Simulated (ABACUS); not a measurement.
The system is CaF2 (Fluorite).

```
CELL_PARAMETERS angstrom
0.00000 2.73100 2.73100
2.73100 0.00000 2.73100
2.73100 2.73100 0.00000
ATOMIC_POSITIONS crystal
Ca 0.00000 0.00000 0.00000
F 0.75000 0.75000 0.75000
F 0.25000 0.25000 0.25000
```

```yaml
Program: ABACUS 3.10.1
Task: relaxation of cell and atoms
Functional: rPW86PBE
Potentials_or_basis: PseudoDojo NC SR 0.5 PBE stringent
Cutoff: 1143 eV
Density_cutoff: 4572 eV
Basis: plane waves
k_mesh: 6 × 6 × 6
Occupations: fermi-dirac, width 0.05 eV
Spin: no spin polarisation
```

At the start: pressure 2.8 GPa; volume 13.58 Å³/atom.

Problem. How do energy, volume and symmetry change on relaxing?

Solution. Over 3 steps the energy falls by 3.8 meV/atom and the volume is 14.01 Å³/atom (+3.2 %); space group Fm-3m (No. 225, to 0.05 Å).

Step by step:
| step | energy change (eV) | largest force (eV/Å) | pressure (GPa) | volume (Å³) |
| --- | --- | --- | --- | --- |
| 1 | 0.0000 | 0.0000 | 2.78 | 40.74 |
| 2 | -0.0023 | 0.0000 | 2.47 | 40.88 |
| 3 | -0.0114 | 0.0000 | 0.11 | 42.02 |

Final structure:
```cif
data_structure
_symmetry_space_group_name_H-M 'P 1'
_symmetry_Int_Tables_number 1
_cell_length_a 3.9025
_cell_length_b 3.9025
_cell_length_c 3.9025
_cell_angle_alpha 60.000
_cell_angle_beta 60.000
_cell_angle_gamma 60.000
_cell_volume 42.02
loop_
_atom_site_label
_atom_site_type_symbol
_atom_site_fract_x
_atom_site_fract_y
_atom_site_fract_z
_atom_site_occupancy
Ca1 Ca 0.00000 0.00000 0.00000 1
F1 F 0.75000 0.75000 0.75000 1
F2 F 0.25000 0.25000 0.25000 1
```

Caveat: the potentials were made for another functional, which shifts forces and pressure.

Cost: the rPW86PBE cell relaxation behind this (3 atoms in its input) took 15 s of wall time on 4 MPI ranks of Intel Xeon Platinum 8488C (Sapphire Rapids). The host was shared with other jobs.
